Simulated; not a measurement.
Wanted: the native input for a run.

```yaml
Task: single point
Functional: PBE
Potentials_or_basis: all-electron LAPW, scalar-relativistic
Cutoff: 168 eV (chosen from the basis error)
Basis_error_allowed: 0.001 eV/atom
k_mesh: 8 × 8 × 8
Occupations: fermi-dirac, width 0.05 eV
Spin: no spin polarisation
```

Crystal: MgTe.

```
Te Mg
1.0
     0.00000    2.97240    2.97240
     2.97240    0.00000    2.97240
     2.97240    2.97240    0.00000
Te Mg
1 1
Direct
  0.50000 0.50000 0.50000
  0.00000 0.00000 0.00000
```

The cell comes from a database or a generator and needn't be the stable form of this composition.

These files were run (other wordings do the same):

input.yaml

```yaml
crystal:
  lattice:
    - [0.0, 2.97239522, 2.97239522]
    - [2.97239522, 0.0, 2.97239522]
    - [2.97239522, 2.97239522, 0.0]
  atoms:
    - { symbol: Te, position: [0.5, 0.5, 0.5] }
    - { symbol: Mg, position: [0.0, 0.0, 0.0] }
kpoints:
  mp_grid: { grid: [8, 8, 8] }
scf:
  occupations: { method: fermi_dirac, width: 0.05 }
hamiltonian:
  xc: pbe
  pseudopotentials: { kind: all_electron, lapw: { basis_error: 0.001 } }
output:
  forces: true
  stress: true
  eigenvalues: true
  populations: true
```

Potentials or basis: all-electron LAPW, scalar-relativistic.

Command:

```sh
$ dft run input.yaml --threads 1 --pin off --max-ram 3072MiB --backend cpu --events-out ev --progress --plain --runs-dir out
```

Results of the run:

```
Pressure               : 0.7 GPa
Band gap on the k mesh : 0.45 eV, indirect (least direct gap 2.20 eV)
Loewdin charges        : Te -1.18; Mg +1.36 e
```

Caveat: the atomic charges don't sum to the cell's charge; spin-orbit coupling is left out, which moves the levels of the heavy elements.

Run time: 3.8 s on 1 thread of Arm Neoverse V2 (shared host), peak memory 0.25 GiB.
